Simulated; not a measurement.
I need a reaction energy of K3ScF6 from KF and ScF3. Use the Python package of the program (0.2.0). Settings (first run): PBEsol, PAW, cutoff 470 eV, 5×5×5 k-points, fixed occupations.

The script, `reaction_k3scf6.py`:
```python
from collections import Counter
from dataclasses import dataclass
import warnings

import dft as az
import numpy as np


@dataclass
class Settings:
    cutoff: int = 470
    kspacing: float = 0.3
    smearing: str = 'fixed'


opts = Settings()

PHASES = {
    'K3ScF6 Fm-3m': (
        [(0.0, 4.476633, 4.476633), (4.476633, 0.0, 4.476633), (4.476633, 4.476633, 0.0)],
        [
            ('K', (0.75, 0.75, 0.75)),
            ('K', (0.25, 0.25, 0.25)),
            ('K', (0.5, 0.5, 0.5)),
            ('Sc', (0.0, 0.0, 0.0)),
            ('F', (0.77543, 0.22457, 0.22457)),
            ('F', (0.22457, 0.22457, 0.77543)),
            ('F', (0.22457, 0.77543, 0.77543)),
            ('F', (0.22457, 0.77543, 0.22457)),
            ('F', (0.77543, 0.22457, 0.77543)),
            ('F', (0.77543, 0.77543, 0.22457)),
        ],
    ),
    'KF Fm-3m': (
        [(0.0, 2.67185, 2.67185), (2.67185, 0.0, 2.67185), (2.67185, 2.67185, 0.0)],
        [
            ('K', (0.0, 0.0, 0.0)),
            ('F', (0.5, 0.5, 0.5)),
        ],
    ),
    'ScF3 R32': (
        [(2.833416, 1.635874, 2.339264), (-2.833416, 1.635874, 2.339264), (0.0, -3.271747, 2.339264)],
        [
            ('Sc', (0.0, 0.0, 0.0)),
            ('F', (0.5, 0.275, 0.725)),
            ('F', (0.725, 0.5, 0.275)),
            ('F', (0.275, 0.725, 0.5)),
        ],
    ),
}


def build(vectors, sites):
    crystal = az.Crystal(lattice=az.Lattice.of(vectors))
    for symbol, position in sites:
        crystal = crystal.atom(symbol, position)
    return crystal


def compute(name, crystal):
    calc = (
        crystal.calculation()
        .functional(az.Functional.PBESOL)
        .basis(opts.cutoff)
        .kpoints(spacing=opts.kspacing)
        .occupations(opts.smearing)
        .stress()
    )
    return calc.run(threads=1)


def counts(outcome):
    return Counter(site.symbol for site in outcome.lattice.sites)


def volume_per_atom(outcome):
    return abs(np.linalg.det(outcome.lattice.cell_ang)) / len(outcome.lattice.sites)

warnings.simplefilter('ignore')

phases = {name: build(*cell) for name, cell in PHASES.items()}

done = {name: compute(name, crystal) for name, crystal in phases.items()}

elements = sorted(counts(done['K3ScF6 Fm-3m']))
matrix = np.array([[counts(done[name])[e] for name in ('KF Fm-3m', 'ScF3 R32')] for e in elements], float)
x = np.linalg.lstsq(matrix, [counts(done['K3ScF6 Fm-3m'])[e] for e in elements], rcond=None)[0]
energy = done['K3ScF6 Fm-3m'].report['free_energy_ev'] - sum(k * done[name].report['free_energy_ev'] for k, name in zip(x, ('KF Fm-3m', 'ScF3 R32')))
n = len(done['K3ScF6 Fm-3m'].lattice.sites)
before = sum(k * len(done[name].lattice.sites) * volume_per_atom(done[name]) for k, name in zip(x, ('KF Fm-3m', 'ScF3 R32'))) / n
print(f'{x[0]:.3f} cells of KF Fm-3m + {x[1]:.3f} cells of ScF3 R32 -> 1 cell of K3ScF6 Fm-3m')
print(f'reaction energy {1000 * energy / n:+.1f} meV/atom ({96.4853 * energy / n:+.2f} kJ per mole of atoms)')
print(f'volume per atom {before:.3f} -> {volume_per_atom(done["K3ScF6 Fm-3m"]):.3f} A^3')
```

```console
$ python reaction_k3scf6.py
3.000 cells of KF Fm-3m + 1.000 cells of ScF3 R32 -> 1 cell of K3ScF6 Fm-3m
reaction energy -750.3 meV/atom (-72.39 kJ per mole of atoms)
volume per atom 17.950 -> 17.943 A^3
```

The reaction energy is -750.3 meV an atom, so the product lies below the reactants. The volume per atom goes from 17.950 to 17.943 Å³ (+0.0 %).

Caveats:
- Spin is left out of this run.
- The cells come from databases of deposited and of computed structures, and not all need be stable phases.
- The reactants and the product are the structures named, not necessarily the lowest of each compound, so sign and change of volume hang on that choice. A semilocal functional's error on such energies is often 0.05 to 0.1 eV an atom, and 0.1 to 0.3 eV against gases such as O2 or F2.
- Finished in 11 s on 1 thread of Arm Neoverse V1, on a shared host, peak memory 0.51 GiB.
